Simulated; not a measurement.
# MgTe: the effect of functional

Crystal: MgTe.

```
Te Mg
1.0
     4.52000    0.00000    0.00000
    -2.26000    3.91443    0.00000
     0.00000    0.00000    7.33000
Te Mg
2 2
Direct
  0.66667 0.33333 0.88500
  0.33333 0.66667 0.38500
  0.66667 0.33333 0.50000
  0.33333 0.66667 0.00000
```

Alike in all runs:

```yaml
Program: an electronic-structure code
Task: band structure
Potentials_or_basis: all-electron LAPW, scalar-relativistic
Cutoff: 192 eV (chosen from the basis error)
Basis_error_allowed: 0.002 eV/atom
k_mesh: 7 × 7 × 4
Occupations: fermi-dirac, width 0.05 eV
Spin: no spin polarisation
```

```csv
functional,gap on the mesh (eV),pressure (GPa),largest force (eV/Å)
PBE,2.56,2.4,0.23
LDA,2.32,-0.1,0.22
PBEsol,?,?,?
```

Q: What does the run with functional PBEsol give?

A: gap on the mesh 2.43 eV; pressure 1.1 GPa; largest force 0.22 eV/Å.

Caveats: spin-orbit coupling is left out, which moves the levels of the heavy elements.

Wall time of the runs with 4 atoms in the input: LDA band structure, 26 s; PBEsol band structure, 27 s; PBE band structure, 28 s. They ran on 2 threads of Arm Neoverse V2. This isn't a like-for-like benchmark. The hosts were shared with other jobs. The program was a development build.
